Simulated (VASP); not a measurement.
# Hubbard U by linear response: assorted systems

PBE, linear-response Hubbard U, VASP 6.6.1. Shifted shell (l): 2. Cutoff, mesh and other numerical settings are chosen for each system.

| System | Space group | Shifted element | k mesh |
|---|---|---|---|
| NiSi₂ | Fm-3m | Ni | 3 × 3 × 3 |
| TiAl₃ | I4/mmm | Ti | 4 × 4 × 4 |
| AlFe | Pm-3m | Fe | 5 × 5 × 5 |
| TiCo | Pm-3m | Co | 5 × 5 × 5 |
| FeCo | Pm-3m | Fe | 5 × 5 × 5 |
| Ni | Fm-3m | Ni | 6 × 6 × 6 |
| AlRu | Pm-3m | Ru | 5 × 5 × 5 |

Order these by U, the largest first.

## Answer

| System | Space group | U (eV) | Bare response (electrons/eV) | Relaxed response (electrons/eV) |
|---|---|---|---|---|
| TiAl₃ | I4/mmm | 6.0 | 0.807 | 0.138 |
| Ni | Fm-3m | 5.4 | 1.063 | 0.157 |
| NiSi₂ | Fm-3m | 4.9 | 0.455 | 0.140 |
| TiCo | Pm-3m | 4.8 | 1.034 | 0.173 |
| FeCo | Pm-3m | 4.2 | 0.896 | 0.187 |
| AlRu | Pm-3m | 4.1 | 0.955 | 0.193 |
| AlFe | Pm-3m | 3.8 | 2.062 | 0.235 |

Limits: The slopes are limited by the printed digits (0.001 electrons) and by how far each density was converged; noted for NiSi₂, TiAl₃, TiCo, Ni: one step of the last printed digit moves U by about 0.1 eV; noted for TiCo, AlRu: images of the shifted atom lie 6.0 Å apart, and larger cells weren't run; noted for NiSi₂: images of the shifted atom lie 5.4 Å apart, and larger cells weren't run; noted for TiAl₃: images of the shifted atom lie 7.6 Å apart; noted for AlFe: images of the shifted atom lie 5.8 Å apart, and larger cells weren't run; noted for FeCo: images of the shifted atom lie 5.7 Å apart, and larger cells weren't run.

## Input for AlRu (Pm-3m)

INCAR.step1:
```
PREC = Accurate
ENCUT = 450
EDIFF = 1E-7
NELM = 200
ALGO = Normal
ISMEAR = 1
SIGMA = 0.1
LREAL = F
LASPH = T
LMAXMIX = 4
LORBIT = 11
LWAVE = T
LCHARG = T
GGA = PE
ISPIN = 2
MAGMOM = 0 0 0 0 0 0 0 0 0 0 0 0 0 0 0 0
AMIX = 0.2
BMIX = 1E-4
AMIX_MAG = 0.8
BMIX_MAG = 1E-4
```

INCAR.step2, as INCAR.step1 but for:
```
- LWAVE = T
- LCHARG = T
+ LWAVE = F
+ LCHARG = F
+ LDAU = T
+ LDAUTYPE = 3
+ LDAUL = 2 -1 -1
+ LDAUU = -0.2 0 0
+ LDAUJ = -0.2 0 0
+ LDAUPRINT = 1
+ ISTART = 1
+ ICHARG = 11
```

INCAR.step3, as INCAR.step2 but for:
```
- ICHARG = 11
+ ICHARG = 1
```

INCAR.step4, as INCAR.step3 but for:
```
- LDAUU = -0.2 0 0
- LDAUJ = -0.2 0 0
- ICHARG = 1
+ LDAUU = -0.15 0 0
+ LDAUJ = -0.15 0 0
+ ICHARG = 11
```

INCAR.step5, as INCAR.step4 but for:
```
- ICHARG = 11
+ ICHARG = 1
```

INCAR.step6, as INCAR.step5 but for:
```
- LDAUU = -0.15 0 0
- LDAUJ = -0.15 0 0
- ICHARG = 1
+ LDAUU = -0.1 0 0
+ LDAUJ = -0.1 0 0
+ ICHARG = 11
```

INCAR.step7, as INCAR.step6 but for:
```
- ICHARG = 11
+ ICHARG = 1
```

INCAR.step8, as INCAR.step7 but for:
```
- LDAUU = -0.1 0 0
- LDAUJ = -0.1 0 0
- ICHARG = 1
+ LDAUU = -0.05 0 0
+ LDAUJ = -0.05 0 0
+ ICHARG = 11
```

INCAR.step9, as INCAR.step8 but for:
```
- ICHARG = 11
+ ICHARG = 1
```

INCAR.step10, as INCAR.step9 but for:
```
- LDAUU = -0.05 0 0
- LDAUJ = -0.05 0 0
- ICHARG = 1
+ LDAUU = 0.05 0 0
+ LDAUJ = 0.05 0 0
+ ICHARG = 11
```

INCAR.step11, as INCAR.step10 but for:
```
- ICHARG = 11
+ ICHARG = 1
```

INCAR.step12, as INCAR.step11 but for:
```
- LDAUU = 0.05 0 0
- LDAUJ = 0.05 0 0
- ICHARG = 1
+ LDAUU = 0.1 0 0
+ LDAUJ = 0.1 0 0
+ ICHARG = 11
```

INCAR.step13, as INCAR.step12 but for:
```
- ICHARG = 11
+ ICHARG = 1
```

INCAR.step14, as INCAR.step13 but for:
```
- LDAUU = 0.1 0 0
- LDAUJ = 0.1 0 0
- ICHARG = 1
+ LDAUU = 0.15 0 0
+ LDAUJ = 0.15 0 0
+ ICHARG = 11
```

INCAR.step15, as INCAR.step14 but for:
```
- ICHARG = 11
+ ICHARG = 1
```

INCAR.step16, as INCAR.step15 but for:
```
- LDAUU = 0.15 0 0
- LDAUJ = 0.15 0 0
- ICHARG = 1
+ LDAUU = 0.2 0 0
+ LDAUJ = 0.2 0 0
+ ICHARG = 11
```

INCAR.step17, as INCAR.step16 but for:
```
- ICHARG = 11
+ ICHARG = 1
```

KPOINTS:
```
k-points
0
Gamma
  5 5 5
```

POSCAR:
```
AlRu
1.0
    5.9832000000      0.0000000000      0.0000000000
    0.0000000000      5.9832000000      0.0000000000
    0.0000000000      0.0000000000      5.9832000000
Ru Ru Al
1 7 8
Direct
    0.2500000000      0.2500000000      0.2500000000
    0.2500000000      0.2500000000      0.7500000000
    0.2500000000      0.7500000000      0.2500000000
    0.2500000000      0.7500000000      0.7500000000
    0.7500000000      0.2500000000      0.2500000000
    0.7500000000      0.2500000000      0.7500000000
    0.7500000000      0.7500000000      0.2500000000
    0.7500000000      0.7500000000      0.7500000000
    0.0000000000      0.0000000000      0.0000000000
    0.0000000000      0.0000000000      0.5000000000
    0.0000000000      0.5000000000      0.0000000000
    0.0000000000      0.5000000000      0.5000000000
    0.5000000000      0.0000000000      0.0000000000
    0.5000000000      0.0000000000      0.5000000000
    0.5000000000      0.5000000000      0.0000000000
    0.5000000000      0.5000000000      0.5000000000
```

Commands (each step's output is kept before the next begins):
```
cat potpaw_PBE.64/Ru_pv/POTCAR potpaw_PBE.64/Ru_pv/POTCAR potpaw_PBE.64/Al/POTCAR > POTCAR
cp INCAR.step1 INCAR
mpirun -np 8 vasp_std > vasp.out
cp CHGCAR CHGCAR.0
cp WAVECAR WAVECAR.0
cp INCAR.step2 INCAR
mpirun -np 8 vasp_std > vasp.out
cp CHGCAR.0 CHGCAR
cp WAVECAR.0 WAVECAR
cp INCAR.step3 INCAR
mpirun -np 8 vasp_std > vasp.out
cp CHGCAR.0 CHGCAR
cp WAVECAR.0 WAVECAR
cp INCAR.step4 INCAR
mpirun -np 8 vasp_std > vasp.out
cp CHGCAR.0 CHGCAR
cp WAVECAR.0 WAVECAR
cp INCAR.step5 INCAR
mpirun -np 8 vasp_std > vasp.out
cp CHGCAR.0 CHGCAR
cp WAVECAR.0 WAVECAR
cp INCAR.step6 INCAR
mpirun -np 8 vasp_std > vasp.out
cp CHGCAR.0 CHGCAR
cp WAVECAR.0 WAVECAR
cp INCAR.step7 INCAR
mpirun -np 8 vasp_std > vasp.out
cp CHGCAR.0 CHGCAR
cp WAVECAR.0 WAVECAR
cp INCAR.step8 INCAR
mpirun -np 8 vasp_std > vasp.out
cp CHGCAR.0 CHGCAR
cp WAVECAR.0 WAVECAR
cp INCAR.step9 INCAR
mpirun -np 8 vasp_std > vasp.out
cp CHGCAR.0 CHGCAR
cp WAVECAR.0 WAVECAR
cp INCAR.step10 INCAR
mpirun -np 8 vasp_std > vasp.out
cp CHGCAR.0 CHGCAR
cp WAVECAR.0 WAVECAR
cp INCAR.step11 INCAR
mpirun -np 8 vasp_std > vasp.out
cp CHGCAR.0 CHGCAR
cp WAVECAR.0 WAVECAR
cp INCAR.step12 INCAR
mpirun -np 8 vasp_std > vasp.out
cp CHGCAR.0 CHGCAR
cp WAVECAR.0 WAVECAR
cp INCAR.step13 INCAR
mpirun -np 8 vasp_std > vasp.out
cp CHGCAR.0 CHGCAR
cp WAVECAR.0 WAVECAR
cp INCAR.step14 INCAR
mpirun -np 8 vasp_std > vasp.out
cp CHGCAR.0 CHGCAR
cp WAVECAR.0 WAVECAR
cp INCAR.step15 INCAR
mpirun -np 8 vasp_std > vasp.out
cp CHGCAR.0 CHGCAR
cp WAVECAR.0 WAVECAR
cp INCAR.step16 INCAR
mpirun -np 8 vasp_std > vasp.out
cp CHGCAR.0 CHGCAR
cp WAVECAR.0 WAVECAR
cp INCAR.step17 INCAR
mpirun -np 8 vasp_std > vasp.out
```

Time and hardware: 7 timed runs behind this (inputs of 16 to 32 atoms) took 6.3 to 47 min of wall time each (median 9.6 min), on 4 to 8 MPI ranks of various AMD EPYC and Intel Xeon processors. The hosts were shared with other jobs.
